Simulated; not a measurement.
GaPO4 (P3_121) from a database structure at its r2SCAN geometry, run at 4 levels of theory. (Simulation; no magnetic order is allowed.)

The PBE+SOC input:
```yaml
crystal:
  lattice:
    - [4.9043524179, 0.0, 0.0]
    - [-2.452176209, 4.247293783, 0.0]
    - [0.0, 0.0, 11.0818102336]
  atoms:
    - { symbol: Ga, position: [0.5438023324, 0.5438023324, 0.5] }
    - { symbol: Ga, position: [0.0, 0.4561976676, 0.1666666667] }
    - { symbol: Ga, position: [0.4561976676, 0.0, 0.8333333333] }
    - { symbol: P, position: [0.5440024962, 0.5440024962, 0.0] }
    - { symbol: P, position: [0.0, 0.4559975038, 0.6666666667] }
    - { symbol: P, position: [0.4559975038, 0.0, 0.3333333333] }
    - { symbol: O, position: [0.2739789709, 0.4083795957, 0.6283904337] }
    - { symbol: O, position: [0.5916204043, 0.8655993752, 0.961723767] }
    - { symbol: O, position: [0.1344006248, 0.7260210291, 0.2950571004] }
    - { symbol: O, position: [0.8655993752, 0.5916204043, 0.038276233] }
    - { symbol: O, position: [0.7260210291, 0.1344006248, 0.7049428996] }
    - { symbol: O, position: [0.4083795957, 0.2739789709, 0.3716095663] }
    - { symbol: O, position: [0.4077998156, 0.319049977, 0.8920999063] }
    - { symbol: O, position: [0.680950023, 0.0887498386, 0.2254332396] }
    - { symbol: O, position: [0.9112501614, 0.5922001844, 0.5587665729] }
    - { symbol: O, position: [0.0887498386, 0.680950023, 0.7745667604] }
    - { symbol: O, position: [0.5922001844, 0.9112501614, 0.4412334271] }
    - { symbol: O, position: [0.319049977, 0.4077998156, 0.1079000937] }
kpoints:
  mp_grid: { grid: [6, 6, 2] }
  band_path:
    path:
      - [0.0, 0.0, 0.0]
      - [0.5, 0.0, 0.0]
      - [0.3333333333, 0.3333333333, 0.0]
      - [0.0, 0.0, 0.5]
      - [0.5, 0.0, 0.5]
      - [0.3333333333, 0.3333333333, 0.5]
      - [0.270833, 0.354167, 0.0]
      - [0.0, 0.0, 0.05]
    npoints: 1
hamiltonian:
  xc: pbe
scf:
  occupations: { method: fixed }
  n_extra_bands: 16
magnetization:
  noncollinear: true
  spin_orbit: true
output:
  forces: true
  stress: true
  eigenvalues: true
  write_density: true
  write_potential: true
  elf: true
  volumetric_format: npy
```

Main results, then, where recorded, the levels near the gap in eV from the Fermi energy (columns number the bands from 0), one row a point of the path (Γ, M, K, A, L, H, (0.271, 0.354, 0), Γ–A (0.10)):
```
Crystal: 18 atoms, lattice volume = 230.837 Å³
Symmetry: 6 space group operations + 6 with time reversal
Magnetic group: BNS 152.34 (UNI 1264)
```
```
Basis set: ecut = 420 eV, 4543 PW (Γ)
Bands: 142, of which v1, the nominal top of the filled ones, is band 126 counted from 1 (125 counted from 0)
k-points: 14 of 72 (time reversal used)
Free energy (F): -20433.495089 eV
Fermi energy:    3.303069 eV
--- Forces (eV/Å), atoms counted from 1 ---
  atom   1  Ga    -0.01055    -0.01828      0.00000
  atom   2  Ga    -0.01055      0.01828      0.00000
  atom   3  Ga      0.02111      0.00000      0.00000
  atom   4  P     -0.02312    -0.04004      0.00000
  atom   5  P     -0.02312      0.04004      0.00000
  atom   6  P       0.04623      0.00000      0.00000
  atom   7  O       0.35450    -0.21754      0.10435
  atom   8  O       0.01114      0.41578      0.10435
  atom   9  O     -0.36565    -0.19824      0.10435
  atom  10  O       0.35450      0.21754    -0.10435
  atom  11  O       0.01114    -0.41578    -0.10435
  atom  12  O     -0.36565      0.19824    -0.10435
  atom  13  O     -0.25231    -0.11740    -0.33602
  atom  14  O       0.22783    -0.15981    -0.33602
  atom  15  O       0.02449      0.27721    -0.33602
  atom  16  O     -0.25231      0.11740      0.33602
  atom  17  O       0.22783      0.15981      0.33602
  atom  18  O       0.02449    -0.27721      0.33602
--- Stress (GPa, compression-positive) ---
        6.072729       0.000000       0.000000
        0.000000       6.072729       0.000000
        0.000000       0.000000       6.460037
  P = ⅓ Tr σ = 6.2018 GPa (62.018 kbar)
```

The PBE+SOC gap is indirect, 4.76 eV (k = (0.271, 0.354, 0) to Γ), below the direct gap of 4.85 eV at Γ–A (0.10 of the way from Γ).

r2SCAN. Against the first input these blocks differ (the band path and keys that only write files left aside):
```yaml
hamiltonian:
  xc: r2scan
scf:
  occupations: { method: fixed }
  n_extra_bands: 8
```
(magnetization left out)

```
Basis set: ecut = 500 eV, 5807 PW (Γ)
Bands: 71, of which v1, the nominal top of the filled ones, is band 63 counted from 1 (62 counted from 0)
k-points: 14 of 72 (time reversal used)
Free energy (F): -20481.720095 eV
Fermi energy:    2.822910 eV
--- Forces (eV/Å), atoms counted from 1 ---
  atom   1  Ga      0.00001      0.00001      0.00000
  atom   2  Ga      0.00001    -0.00001      0.00000
  atom   3  Ga    -0.00001      0.00000      0.00000
  atom   4  P     -0.00169    -0.00292      0.00000
  atom   5  P     -0.00169      0.00292      0.00000
  atom   6  P       0.00337      0.00000      0.00000
  atom   7  O       0.00087    -0.00072      0.00005
  atom   8  O       0.00019      0.00111      0.00005
  atom   9  O     -0.00106    -0.00039      0.00005
  atom  10  O       0.00087      0.00072    -0.00005
  atom  11  O       0.00019    -0.00111    -0.00005
  atom  12  O     -0.00106      0.00039    -0.00005
  atom  13  O     -0.00059      0.00164      0.00196
  atom  14  O     -0.00113    -0.00133      0.00196
  atom  15  O       0.00172    -0.00031      0.00196
  atom  16  O     -0.00059    -0.00164    -0.00196
  atom  17  O     -0.00113      0.00133    -0.00196
  atom  18  O       0.00172      0.00031    -0.00196
--- Stress (GPa, compression-positive) ---
        0.022882       0.000000       0.000000
        0.000000       0.022882       0.000000
        0.000000       0.000000       0.018360
  P = ⅓ Tr σ = 0.0214 GPa (0.214 kbar)
```
```tsv
band_58	band_59	band_60	band_61	band_62	band_63	band_64	band_65
-0.459	-0.459	-0.169	-0.101	-0.101	5.412	7.191	7.191
-0.321	-0.295	-0.200	-0.009	-0.007	7.354	7.396	7.809
-0.301	-0.301	-0.141	-0.141	0.000	7.559	7.692	7.692
-0.793	-0.172	-0.168	-0.168	-0.102	5.985	5.985	7.952
-0.345	-0.293	-0.169	-0.041	-0.021	7.348	7.404	7.808
-0.272	-0.272	-0.128	-0.100	-0.100	7.555	7.555	7.837
-0.307	-0.295	-0.160	-0.121	0.000	7.542	7.615	7.744
-0.494	-0.424	-0.169	-0.110	-0.092	5.418	7.067	7.310
```

With r2SCAN the valence top lies at k = (0.271, 0.354, 0) and the conduction bottom at Γ, 5.41 eV higher; the smallest vertical gap, at Γ–A (0.10 of the way from Γ), is 5.51 eV. The mean stress is close to zero (0.02 GPa).

HSE06. Against the first input these blocks differ (the band path and keys that only write files left aside):
```yaml
hamiltonian:
  xc: hse06
scf:
  occupations: { method: fixed }
  n_extra_bands: 8
```
(magnetization left out)

```
Basis set: ecut = 420 eV, 4543 PW (Γ)
Bands: 71, of which v1, the nominal top of the filled ones, is band 63 counted from 1 (62 counted from 0)
k-points: 14 of 72 (time reversal used)
Exchange kernel: α = 0.2500, screened, ω = 0.2079 Å⁻¹, Wigner–Seitz truncation, v(0) = 1046.7709 eV·Å³, q-mesh 6×6×2
hybrid outer 1: dexx = +6.375e-2 eV, tail = 2.11e-4 eV
hybrid outer 2: dexx = +3.739e-6 eV, tail = 6.39e-8 eV, Δε = 2.00e-3 eV, ΔF = 5.72e-3 eV/Å
Free energy (F): -20435.270195 eV
Fermi energy:    1.966642 eV
--- Forces (eV/Å), atoms counted from 1 ---
  atom   1  Ga    -0.00076    -0.00131      0.00000
  atom   2  Ga    -0.00076      0.00131      0.00000
  atom   3  Ga      0.00151      0.00000      0.00000
  atom   4  P       0.00279      0.00484      0.00000
  atom   5  P       0.00279    -0.00484      0.00000
  atom   6  P     -0.00559      0.00000      0.00000
  atom   7  O     -0.20913      0.04971      0.02031
  atom   8  O       0.06152    -0.20596      0.02031
  atom   9  O       0.14761      0.15626      0.02031
  atom  10  O     -0.20913    -0.04971    -0.02031
  atom  11  O       0.06152      0.20596    -0.02031
  atom  12  O       0.14761    -0.15626    -0.02031
  atom  13  O       0.04711      0.12135      0.18835
  atom  14  O     -0.12865    -0.01987      0.18835
  atom  15  O       0.08154    -0.10148      0.18835
  atom  16  O       0.04711    -0.12135    -0.18835
  atom  17  O     -0.12865      0.01987    -0.18835
  atom  18  O       0.08154      0.10148    -0.18835
--- Stress (GPa, compression-positive) ---
        0.223589       0.000000       0.000000
        0.000000       0.223589       0.000000
        0.000000       0.000000       0.060870
  P = ⅓ Tr σ = 0.1693 GPa (1.693 kbar)
```
```tsv
band_58	band_59	band_60	band_61	band_62	band_63	band_64	band_65
-0.470	-0.470	-0.181	-0.111	-0.111	6.685	8.509	8.509
-0.331	-0.314	-0.210	-0.008	-0.002	8.688	8.734	9.168
-0.321	-0.321	-0.138	-0.138	0.000	8.910	9.039	9.039
-0.810	-0.183	-0.183	-0.165	-0.119	7.266	7.266	9.302
-0.347	-0.307	-0.168	-0.050	-0.017	8.682	8.742	9.170
-0.273	-0.273	-0.123	-0.106	-0.106	8.898	8.898	9.196
-0.327	-0.313	-0.157	-0.118	0.000	8.891	8.959	9.093
-0.506	-0.435	-0.181	-0.121	-0.101	6.691	8.381	8.633
```

The HSE06 gap is indirect, 6.68 eV (k = (0.271, 0.354, 0) to Γ), below the direct gap of 6.79 eV at Γ–A (0.10 of the way from Γ). The mean stress, +0.2 GPa, is small, and the program warns that its thresholds are loose for a hybrid's stress.

PBE0. Against the first input these blocks differ (the band path and keys that only write files left aside):
```yaml
hamiltonian:
  xc: pbe0
scf:
  occupations: { method: fixed }
  n_extra_bands: 8
```
(magnetization left out)

```
Basis set: ecut = 420 eV, 4543 PW (Γ)
Bands: 71, of which v1, the nominal top of the filled ones, is band 63 counted from 1 (62 counted from 0)
k-points: 14 of 72 (time reversal used)
Exchange kernel: α = 0.2500, full range, Wigner–Seitz truncation, v(0) = 22328.4072 eV·Å³, q-mesh 6×6×2
hybrid outer 1: dexx = +7.882e-2 eV, tail = 2.33e-4 eV
hybrid outer 2: dexx = +5.251e-6 eV, tail = 8.79e-8 eV, Δε = 1.20e-3 eV, ΔF = 6.02e-3 eV/Å
hybrid outer 3: dexx = +2.938e-9 eV, tail = 1.97e-9 eV, Δε = 8.92e-5 eV, ΔF = 7.41e-5 eV/Å
Free energy (F): -20436.952328 eV
Fermi energy:    1.558844 eV
--- Forces (eV/Å), atoms counted from 1 ---
  atom   1  Ga    -0.00100    -0.00173      0.00000
  atom   2  Ga    -0.00100      0.00173      0.00000
  atom   3  Ga      0.00200      0.00000      0.00000
  atom   4  P       0.00334      0.00579      0.00000
  atom   5  P       0.00334    -0.00579      0.00000
  atom   6  P     -0.00669      0.00000      0.00000
  atom   7  O     -0.20952      0.05335      0.01560
  atom   8  O       0.05856    -0.20812      0.01560
  atom   9  O       0.15096      0.15477      0.01560
  atom  10  O     -0.20952    -0.05335    -0.01560
  atom  11  O       0.05856      0.20812    -0.01560
  atom  12  O       0.15096    -0.15477    -0.01560
  atom  13  O       0.05094      0.11904      0.18847
  atom  14  O     -0.12856    -0.01540      0.18847
  atom  15  O       0.07762    -0.10364      0.18847
  atom  16  O       0.05094    -0.11904    -0.18847
  atom  17  O     -0.12856      0.01540    -0.18847
  atom  18  O       0.07762      0.10364    -0.18847
--- Stress (GPa, compression-positive) ---
        0.115066       0.000000       0.000000
        0.000000       0.115066       0.000000
        0.000000       0.000000      -0.054489
  P = ⅓ Tr σ = 0.0585 GPa (0.585 kbar)
```
```tsv
band_58	band_59	band_60	band_61	band_62	band_63	band_64	band_65
-0.472	-0.472	-0.183	-0.113	-0.113	7.444	9.284	9.284
-0.333	-0.315	-0.211	-0.008	-0.001	9.464	9.509	9.948
-0.324	-0.324	-0.137	-0.137	0.000	9.688	9.818	9.818
-0.814	-0.185	-0.185	-0.163	-0.121	8.032	8.032	10.081
-0.347	-0.309	-0.168	-0.051	-0.016	9.457	9.518	9.950
-0.274	-0.274	-0.123	-0.107	-0.107	9.676	9.676	9.975
-0.330	-0.315	-0.157	-0.117	0.000	9.668	9.737	9.872
-0.508	-0.436	-0.183	-0.123	-0.103	7.450	9.155	9.409
```

PBE0 gives an indirect gap of 7.44 eV, from k = (0.271, 0.354, 0) to Γ; the least direct gap is 7.55 eV at Γ–A (0.10 of the way from Γ). The mean stress, +0.1 GPa, is small, and the program warns that its thresholds are loose for a hybrid's stress.

Totals of different functionals, or with and without spin-orbit coupling, can't be compared.

Only the levels marked +SOC include spin-orbit coupling.

The meshes of the hybrids are coarse, so their gaps aren't converged to the digits shown.

Time and hardware: 7 timed runs behind this (inputs of 18 atoms) needed 19 s to 3.7 min of wall time each (median 96 s), on one NVIDIA H100 GPU, with 2 threads of AMD EPYC 7R13 (Zen 3). For example: r2SCAN single point, 19 s; PBE band structure, 28 s; r2SCAN relaxation, 96 s; PBE relaxation, 2.3 min; HSE06 single point, 3.6 min; PBE0 single point, 3.7 min. The times give a sense of scale, and aren't a controlled comparison. The hosts were shared, so the times are rough. The program was a development build.
